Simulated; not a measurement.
A relaxed cell of SiAs2 is given with its symmetry left out. The cell was found from a structure generator's guess, not taken from experiment.

Method: DFT PBE, scalar-relativistic, plane waves, PAW. Cutoff 420 eV, Γ-centred mesh, Gaussian smearing, no spin polarisation.

```
Si As
1.0
     0.00000    5.35779    5.35779
     5.35779    0.00000    5.35779
     5.35779    5.35779    0.00000
Si As
2 4
Direct
  0.00000 0.00000 0.00000
  0.25000 0.25000 0.25000
  0.12500 0.12500 0.12500
  0.12500 0.12500 0.62500
  0.12500 0.62500 0.12500
  0.62500 0.12500 0.12500
```

Formation energies are uncorrected and refer to the elements' standard structures at the same level.

Task: Find its symmetry and describe it.

Result: Fd-3m (No. 227), the beta-cristobalite type. Conventional cell: a = 10.716 Å. Si has 4 As at 2.32 Å; around As lie 2 Si at 2.32 Å.

Task: What is its formation energy per atom?

Result: +1.05 eV/atom. It can't be a ground state, since the elements alone are lower.

Task: Is it a metal?

Result: Yes, bands cross the Fermi level on the 6×6×6 mesh.

The last run used a 6×6×6 mesh for its 6-atom cell and Gaussian smearing of 0.10 eV. The reference form of As is held partly by dispersion forces, which this level lacks. A structure relaxed within its symmetry needn't be a true minimum. Another cell of SiAs2 relaxed alike, in Pa-3 (a cell as deposited in COD), lies 1.01 eV/atom lower, so this cell isn't the stable form at this level.

Wall times, where recorded: PBE single point (6 atoms), 3.4 s; PBE cell relaxation (3 runs, 6 to 12 atoms), 45 s to 2.8 min each. They ran on one thread of Intel Xeon at 2.7 GHz. Launch command: `dft run input.yaml --threads 1 --pin off --max-ram 2560MiB --backend cpu --events-out ev --progress --plain --runs-dir out`. Each time covers all that its run computed. The hosts were shared with other jobs. The program was a development build.
